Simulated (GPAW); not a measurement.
Set up this calculation in GPAW 26.7.0, as an ASE script.

```
Task                : relaxation of cell and atoms
Functional          : PBE
Potentials or basis : GPAW PAW data sets (gpaw-data 1.2.1)
Cutoff              : 600 eV
Basis               : pw
k mesh              : 5 × 5 × 5
Occupations         : fermi-dirac, width 0.05 eV
Spin                : no spin polarisation
Maxiter             : 150
Optimizer           : BFGS
Fmax                : 0.02 eV/Å
Max steps           : 60
Convergence         : density=1e-05 forces=0.0001
```

Crystal: AlPt.

```
Pt Al
1.0
     4.87893    0.00000    0.00000
     0.00000    4.87893    0.00000
     0.00000    0.00000    4.87893
Pt Al
4 4
Direct
  0.84494 0.65506 0.34494
  0.65506 0.34494 0.84494
  0.34494 0.84494 0.65506
  0.15506 0.15506 0.15506
  0.15597 0.34403 0.65597
  0.34403 0.65597 0.15597
  0.65597 0.15597 0.34403
  0.84403 0.84403 0.84403
```

The cell is a database's computed one.

The input as run:

run.py

```python
from ase import Atoms
from ase.filters import FrechetCellFilter
from ase.io import write
from ase.optimize import BFGS
from gpaw import GPAW, PW

atoms = Atoms(['Pt', 'Pt', 'Pt', 'Pt', 'Al', 'Al', 'Al', 'Al'],
              cell=[[4.87893207, 0.0, 0.0],
                    [0.0, 4.87893207, 0.0],
                    [0.0, 0.0, 4.87893207]],
              scaled_positions=[[0.84493694, 0.65506306, 0.34493694],
                                [0.65506306, 0.34493694, 0.84493694],
                                [0.34493694, 0.84493694, 0.65506306],
                                [0.15506306, 0.15506306, 0.15506306],
                                [0.1559679, 0.3440321, 0.6559679],
                                [0.3440321, 0.6559679, 0.1559679],
                                [0.6559679, 0.1559679, 0.3440321],
                                [0.8440321, 0.8440321, 0.8440321]],
              pbc=True)

calc = GPAW(mode=PW(600),
            xc='PBE',
            kpts={'size': (5, 5, 5), 'gamma': True},
            occupations={'name': 'fermi-dirac', 'width': 0.05},
            nbands=66,
            convergence={'density': 1e-05, 'forces': 0.0001},
            maxiter=150,
            txt='gpaw.txt')
atoms.calc = calc
opt = BFGS(FrechetCellFilter(atoms), trajectory='relax.traj', logfile='-')
done = opt.run(fmax=0.02, steps=60)
calc.write('gs.gpw')
write('result.traj', atoms)
print('Converged:', done)
print('Cell:', atoms.cell.cellpar().round(4))
print('Volume:', round(atoms.get_volume(), 4))
print(atoms.get_scaled_positions().round(5))
```

Potentials or basis: GPAW PAW data sets (gpaw-data 1.2.1), pw.

Command:

```sh
$ OMP_NUM_THREADS=1 python run.py
```

Results of the run:

```
Relaxed volume                         : 14.90 Å³/atom
Relaxed cell                           : a = 4.922 Å, b = 4.922 Å, c = 4.922 Å, α = 90.00°, β = 90.00°, γ = 90.00°
Space group after relaxing (to 0.05 Å) : P2_13 (No. 198)
Energy gained by relaxing              : 6.0 meV/atom
Ionic steps                            : 5
Pressure after relaxing                : 0.0 GPa
Largest force after relaxing           : 0.017 eV/Å
Band gap on the k mesh                 : none (metal or under the smearing width)
```

Caveat: the real-space grid changes only in steps as the cell moves.

Run time: 8.1 min on 1 thread of Arm Neoverse V2 (shared host), peak memory 0.44 GiB.
